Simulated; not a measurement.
## Ta₂C at 3 GPa (stress–strain coefficients): relaxed-ion elastic tensor

These are results of DFT PBE, scalar-relativistic, plane waves, PAW, not measurements. Cutoff 420 eV, 18×18×8 k-points (Γ-centred), Fermi-Dirac smearing of 0.15 eV. No spin polarisation.

The cell, relaxed at 3 GPa:
```
Ta C
1.0
     3.11082    0.00000    0.00000
    -1.55541    2.69405    0.00000
     0.00000    0.00000    4.94248
Ta C
2 1
Direct
  0.33333 0.66667 0.25326
  0.66667 0.33333 0.74674
  0.00000 0.00000 0.00000
```

In a metal, frequencies and elastic constants depend on the k mesh and the smearing, soft modes and shear constants most. Spin–orbit coupling is left out, which can shift energies with elements as heavy as these.

Question: Give the relaxed-ion elastic constants (GPa, Voigt order xx yy zz yz xz xy, on the axes of the cell above).

Answer:
```
485.6 164.4 150.5 -47.0   0.0   0.0
164.4 485.6 150.5  47.0   0.0   0.0
150.6 150.6 514.7   0.0   0.0   0.0
-47.0  47.0   0.0 128.7   0.0   0.0
  0.0   0.0   0.0   0.0 128.7 -47.0
  0.0   0.0   0.0   0.0 -47.0 160.6
```

Question: Is the crystal stable against homogeneous strain?

Answer: Yes: the least eigenvalue of the tensor is 94.9 GPa.

Question: And the moduli of a polycrystal (Hill averages)?

Answer: B = 269 GPa, G = 144 GPa, E = 365 GPa, ν = 0.27.

Cost: 1 run of about 9.3 core-minutes, on Intel Xeon Platinum 8488C (Sapphire Rapids) (shared hosts).